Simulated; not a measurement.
The cell is the one relaxed in the Materials Project (mp-1018103), not relaxed further here; entries there can be hypothetical.

ZrAu$_{2}$: DFT, r2SCAN, all-electron LAPW, scalar-relativistic.

```yaml
crystal:
  lattice:
    - [-1.78522135, 1.78522135, 4.41547012]
    - [1.78522135, -1.78522135, 4.41547012]
    - [1.78522135, 1.78522135, -4.41547012]
  atoms:
    - { symbol: Zr, position: [0.0, 0.0, 0.0] }
    - { symbol: Au, position: [0.66831812, 0.66831812, 0.0] }
    - { symbol: Au, position: [0.33168188, 0.33168188, 0.0] }
kpoints:
  mp_grid: { grid: [13, 13, 13] }
  band_path:
    path:
      - [0.0, 0.0, 0.0]
      - [0.0, 0.0, 0.5]
      - [0.25, 0.25, 0.25]
      - [0.0, 0.5, 0.0]
      - [0.0, 0.0, 0.0]
      - [0.5, 0.5, -0.5]
      - [0.2908667642, 0.7091332358, -0.2908667642]
      - [-0.2908667642, 0.2908667642, 0.2908667642]
      - [0.0, 0.0, 0.0]
    npoints: 8
scf:
  occupations: { method: fermi_dirac, width: 0.08 }
hamiltonian:
  xc: r2scan
  pseudopotentials: { kind: all_electron, lapw: { basis_error: 0.001 } }
output:
  forces: true
  stress: true
  eigenvalues: true
  populations: true
  dos: { projected: true, de: 0.2, e_range: [-14, 8] }
```

Output:

```
Zr: projections on atomic orbitals take those of the free atom 1s2 2s2 2p6 3s2 3p6 3d10 4s2 4p6 4d2 5s2, of charge +0.00 (hamiltonian.pseudopotentials.projection_atoms)
Au: projections on atomic orbitals take those of the free atom 1s2 2s2 2p6 3s2 3p6 3d10 4s2 4p6 4d10 4f14 5s2 5p6 5d10 6s1, of charge +0.00 (hamiltonian.pseudopotentials.projection_atoms)
LAPW: plane waves up to 7.993 Å⁻¹, error target 1.0e-3 eV per atom; small_component_spin mean_spin; Zr in spheres of 1.454 Å, 28 of its electrons in bands, Dirac shells []; Au in spheres of 1.454 Å, 43 of its electrons in bands, Dirac shells []
Engine: dft
Pseudopotentials: kind: all_electron
Pseudopotential: Zr, LAPW, valence charge 28, Koelling and Harmon's equation, gaussian nucleus
Pseudopotential: Au, LAPW, valence charge 43, Koelling and Harmon's equation, gaussian nucleus
Functional definition: r2SCAN
  parameter k0 = 0.174
  parameter k1 = 0.065
  parameter a1 = 4.9479
  exchange = r2scan_x(k0 = k0, k1 = k1, a1 = a1)
  correlation = r2scan_c
Crystal: 3 atoms, lattice volume = 56.289 Å³
Basis set: ecut = 243.39181563015518 eV, 487 PW (Γ), FFT grids on a1+a3, a2+a3, a3, exchange–correlation at level 3
Bands: 69, of which v1, the nominal top of the filled ones, is band 57 counted from 1 (56 counted from 0)
Symmetry: 16 space group operations
Space group: I4/mmm (ITA 139), of the structure as read, at distance tolerance 3.8e-5 Å
k-points: 196 of 2197
Non-local potential: Zr, projectors of the file, none
Non-local potential: Au, projectors of the file, none
Initial density: superposition of atomic densities (chi_scale 0.1, normalization cell, long waves kept (reshape's long-wave potential 0.00 eV rms))
Initial wavefunctions: plane waves of lowest kinetic energy (no species holds an atomic orbital)
Functional: x = r2scan, c = r2scan; τ floored in thin density (d = 2e-4 eV/Å³)
iter 1 solved again at ethr=1.18e-3 eV; its pass at ethr=1.00e-1 eV (dr2=1.34e0 eV) is discarded
SCF iter   1: F=—  HF=-1132516.014591 eV  |F-HF|=—  |Δ(HF+E_count)|=         —  Δρ=3.40e-2  dr2=1.34e0  dr2_τ=9.14e0  ethr=1.18e-3  ⟨swp⟩=2.1  Hψ=81571  notcnv=0
preconditioner: auto → Kerker (q_TF=auto, 3.069 Å⁻¹)  [metal: Δε(μ)=0.042 eV  Ē_g=11.451 eV  σ=0.080 eV  W_gap=0.13  n_scr=32 (ndim 8)  ℏωp=25.2 eV  f_vac=0.000  D(μ)=1.49/eV (n_scr^D=10)]
SCF iter   2: F=—  HF=-1132515.253639 eV  |F-HF|=—  |Δ(HF+E_count)|=   7.61e-1  Δρ=1.82e-2  dr2=3.40e-1  dr2_τ=7.57e0  ethr=1.18e-3  ⟨swp⟩=2.5  Hψ=39904  notcnv=0
SCF iter   3: F=—  HF=-1132514.923819 eV  |F-HF|=—  |Δ(HF+E_count)|=   3.30e-1  Δρ=1.05e-2  dr2=9.09e-2  dr2_τ=1.12e-2  ethr=2.98e-4  ⟨swp⟩=2.0  Hψ=40523  notcnv=0
SCF iter   4: F=—  HF=-1132514.937156 eV  |F-HF|=—  |Δ(HF+E_count)|=         —  Δρ=5.37e-3  dr2=2.75e-2  dr2_τ=2.85e-2  ethr=7.97e-5  ⟨swp⟩=2.0  Hψ=39470  notcnv=0
the basis was enlarged: its passes take 4.4 MiB over the memory plan, 1 of 1 planned eigensolver slots
SCF iter   5: F=—  HF=-1132514.943016 eV  |F-HF|=—  |Δ(HF+E_count)|=   5.86e-3  Δρ=2.58e-3  dr2=6.76e-3  dr2_τ=3.16e-2  ethr=2.41e-5  ⟨swp⟩=2.0  Hψ=39448  notcnv=0
iter 6 solved again at ethr=3.20e-7 eV; its pass at ethr=5.93e-6 eV (dr2=3.65e-4 eV) is discarded
SCF iter   6: F=—  HF=-1132514.943692 eV  |F-HF|=—  |Δ(HF+E_count)|=   6.77e-4  Δρ=7.32e-4  dr2=3.64e-4  dr2_τ=5.14e-3  ethr=3.20e-7  ⟨swp⟩=2.0  Hψ=67415  notcnv=0
SCF iter   7: F=—  HF=-1132514.943677 eV  |F-HF|=—  |Δ(HF+E_count)|=   1.53e-5  Δρ=3.43e-4  dr2=5.64e-5  dr2_τ=2.35e-4  ethr=3.19e-7  ⟨swp⟩=3.0  Hψ=39905  notcnv=0
SCF iter   8: F=—  HF=-1132514.943709 eV  |F-HF|=—  |Δ(HF+E_count)|=   3.26e-5  Δρ=1.28e-4  dr2=8.99e-6  dr2_τ=1.03e-5  ethr=4.95e-8  ⟨swp⟩=3.0  Hψ=40472  notcnv=0
SCF iter   9: F=—  HF=-1132514.943713 eV  |F-HF|=—  |Δ(HF+E_count)|=   3.74e-6  Δρ=5.85e-5  dr2=4.21e-6  dr2_τ=4.14e-6  ethr=7.88e-9  ⟨swp⟩=3.0  Hψ=41792  notcnv=0
SCF iter  10: F=—  HF=-1132514.943713 eV  |F-HF|=—  |Δ(HF+E_count)|=   1.83e-7  Δρ=2.06e-5  dr2=3.51e-7  dr2_τ=7.41e-7  ethr=3.69e-9  ⟨swp⟩=2.9  Hψ=39908  notcnv=0
SCF iter  11: F=-1132514.943713 eV  HF=-1132514.943713 eV  |F-HF|=1.00e-8  |Δ(HF+E_count)|=   1.68e-7  Δρ=7.61e-6  dr2=3.84e-8  dr2_τ=2.09e-8  ethr=3.08e-10  ⟨swp⟩=3.0  Hψ=40641  notcnv=0
SCF 1 converged in 11 iterations: F = -1132514.943713 eV  dr2 = 3.84e-8
NSCF: frozen V_eff on 65 k-points
SCF converged after 11 iterations
Free energy (F): -1132514.943713 eV
Harris-Foulkes:  -1132514.943713 eV  (|F-HF|=1.00e-8)
Internal energy: -1132514.909704 eV  (E = F + TS)
E sigma→0 (E₀):  -1132514.926709 eV
Entropy (-TS):   -0.034009 eV (-11.336 meV/atom)
Fermi energy:    22.481135 eV
--- Per-component energies (eV) ---
  E_band       = -11466.489384
  E_kinetic    = 1280165.402128
  E_xc         = -23080.380674
  E_electrostatic = -2389599.931159  (all electrons and nuclei)
  E_smearing   = -0.034009  (= −TS)
  E_closure    = 0.000000  (closes the sum)
  Σ components = -1132514.943713   (vs F -1132514.943713, Δ=0.00e0)
  Basis errors (estimates in eV, not in F): energy 4.0e-4 per atom: plane waves 3.6e-4 (2.4e-4 summed), levels above the bands 4.4e-72, relativity 1.6e-6, radial functions 4.6e-5, core shells 2.6e-7; eigenvalues (radial functions only) 3.3e-6; not estimated: angular momenta, meshes, grids; target (lapw.basis_error) 1.0e-3; muffin-tin radii Zr 1.454 Å, Au 1.454 Å
--- Forces (eV/Å), atoms counted from 1 ---
  atom   1  Zr    -0.00000000     0.00000000    -0.00000000
  atom   2  Au     0.00000000     0.00000000    -0.01315432
  atom   3  Au    -0.00000000     0.00000000     0.01315432
  max |Σ_I F_I| component: 1.56e-17 eV/Å
--- Stress (GPa, compression-positive) ---
        0.059660      -0.000000       0.000000
       -0.000000       0.059660      -0.000000
        0.000000      -0.000000      -0.784756
  P = ⅓ Tr σ = -0.2218 GPa (-2.218 kbar)
--- Band table (eV; the first three rows and the last of 196) ---
  k-point 0: bands = ["-306.2562", "-306.2562", "-306.2561", "-306.2561", "-306.2561", "-306.2561", "-306.2445", "-306.2445", "-306.2155", "-306.2155", "-296.2103", "-296.2103", "-296.2103", "-150.0683", "-150.0682", "-150.0679", "-150.0679", "-150.0678", "-86.3569", "-86.3474", "-58.1139", "-58.1133", "-58.1133", "-58.1133", "-58.1132", "-58.1130", "-58.1130", "-58.1128", "-58.0939", "-58.0937", "-58.0772", "-58.0772", "-58.0771", "-58.0771", "-37.2473", "-37.1632", "-37.1563", "-37.1563", "-37.0872", "-37.0872", "-29.1403", "-6.4919", "-6.3617", "-6.3617", "12.8047", "15.7051", "16.3140", "16.3306", "16.6275", "16.9153", "17.1071", "17.1071", "17.2824", "17.2824", "18.4682", "20.3223", "22.4967", "22.8146", "22.8146", "23.9280", "25.0708", "29.2717", "32.1060", "32.5392", "32.5392", "32.6761", "32.6761", "34.7375", "34.9325"]
  k-point 1: bands = ["-306.2562", "-306.2562", "-306.2561", "-306.2561", "-306.2561", "-306.2561", "-306.2445", "-306.2445", "-306.2155", "-306.2155", "-296.2103", "-296.2103", "-296.2103", "-150.0683", "-150.0682", "-150.0679", "-150.0679", "-150.0678", "-86.3567", "-86.3476", "-58.1139", "-58.1133", "-58.1133", "-58.1133", "-58.1132", "-58.1130", "-58.1130", "-58.1128", "-58.0939", "-58.0937", "-58.0772", "-58.0772", "-58.0772", "-58.0771", "-37.2470", "-37.1720", "-37.1573", "-37.1443", "-37.0915", "-37.0871", "-29.1387", "-6.4893", "-6.3732", "-6.3718", "12.9937", "15.7574", "16.2748", "16.3261", "16.5668", "16.7863", "17.0699", "17.1084", "17.2523", "17.4715", "18.4163", "20.4527", "22.4428", "22.5395", "22.7313", "24.8079", "25.0036", "29.3103", "30.2908", "31.4697", "32.0485", "32.4067", "34.3224", "35.4491", "36.2860"]
  k-point 2: bands = ["-306.2562", "-306.2562", "-306.2561", "-306.2561", "-306.2561", "-306.2561", "-306.2445", "-306.2445", "-306.2155", "-306.2155", "-296.2103", "-296.2103", "-296.2103", "-150.0683", "-150.0682", "-150.0679", "-150.0679", "-150.0678", "-86.3560", "-86.3482", "-58.1138", "-58.1133", "-58.1133", "-58.1133", "-58.1133", "-58.1130", "-58.1130", "-58.1128", "-58.0939", "-58.0937", "-58.0773", "-58.0772", "-58.0772", "-58.0771", "-37.2460", "-37.1795", "-37.1600", "-37.1279", "-37.1036", "-37.0868", "-29.1343", "-6.4824", "-6.4040", "-6.3996", "13.5108", "15.9092", "16.0278", "16.2614", "16.6416", "16.6472", "16.9623", "17.1179", "17.1750", "17.7579", "18.4263", "20.7526", "22.1903", "22.4698", "22.7081", "24.6668", "26.3677", "28.2874", "29.3967", "30.3990", "31.0838", "31.8810", "35.8652", "35.9380", "36.4765"]
  k-point 195: bands = ["-306.2562", "-306.2562", "-306.2561", "-306.2561", "-306.2561", "-306.2561", "-306.2445", "-306.2445", "-306.2155", "-306.2155", "-296.2103", "-296.2103", "-296.2103", "-150.0683", "-150.0682", "-150.0679", "-150.0679", "-150.0678", "-86.3554", "-86.3490", "-58.1139", "-58.1132", "-58.1132", "-58.1132", "-58.1131", "-58.1131", "-58.1130", "-58.1130", "-58.0939", "-58.0937", "-58.0772", "-58.0772", "-58.0771", "-58.0771", "-37.2110", "-37.2029", "-37.1593", "-37.1581", "-37.0842", "-37.0840", "-29.1367", "-6.5079", "-6.3708", "-6.3584", "14.6262", "15.1089", "15.2458", "15.8491", "16.4732", "16.4978", "16.7873", "17.5370", "17.7920", "17.8934", "18.1204", "18.7759", "22.3830", "24.4470", "24.5529", "24.5836", "24.7947", "26.3591", "27.3724", "32.1509", "32.7894", "35.4479", "36.0629", "37.2514", "38.7159"]
--- Löwdin populations: 3 sites ---
  site symbol       q [e]
     0     Zr     40.0147
     1     Au     78.7201
     2     Au     78.7201
  spilling = 0.002753 (of n_electrons = 198.000000)
```

populations.tsv:

```
# site	symbol	l	j	q
# orbitals = lowdin
# n_electrons = 198.000000
# spilling = 0.002753
# projection_atom_Zr: 1s2 2s2 2p6 3s2 3p6 3d10 4s2 4p6 4d2 5s2
# projection_atom_Au: 1s2 2s2 2p6 3s2 3p6 3d10 4s2 4p6 4d10 4f14 5s2 5p6 5d10 6s1
0	Zr	0_1S	-	1.999999
0	Zr	0_2S	-	1.999940
0	Zr	0_3S	-	1.999028
0	Zr	0_4S	-	1.978549
0	Zr	0_5S	-	0.855366
0	Zr	1_2P	-	5.999998
0	Zr	1_3P	-	5.999956
0	Zr	1_4P	-	5.996679
0	Zr	2_3D	-	9.999961
0	Zr	2_4D	-	3.185194
1	Au	0_1S	-	2.000000
1	Au	0_2S	-	1.999987
1	Au	0_3S	-	1.999842
1	Au	0_4S	-	1.998557
1	Au	0_5S	-	1.981737
1	Au	0_6S	-	1.171100
1	Au	1_2P	-	5.999999
1	Au	1_3P	-	5.999991
1	Au	1_4P	-	5.999934
1	Au	1_5P	-	5.994752
1	Au	2_3D	-	9.999996
1	Au	2_4D	-	9.999964
1	Au	2_5D	-	9.574328
1	Au	3_4F	-	13.999954
2	Au	0_1S	-	2.000000
2	Au	0_2S	-	1.999987
2	Au	0_3S	-	1.999842
2	Au	0_4S	-	1.998557
2	Au	0_5S	-	1.981737
2	Au	0_6S	-	1.171100
2	Au	1_2P	-	5.999999
2	Au	1_3P	-	5.999991
2	Au	1_4P	-	5.999934
2	Au	1_5P	-	5.994752
2	Au	2_3D	-	9.999996
2	Au	2_4D	-	9.999964
2	Au	2_5D	-	9.574328
2	Au	3_4F	-	13.999954
```

Timing: the run behind this (3 atoms in its input) needed 3.8 min of wall time on one thread (processor not recorded). The program was a development build.
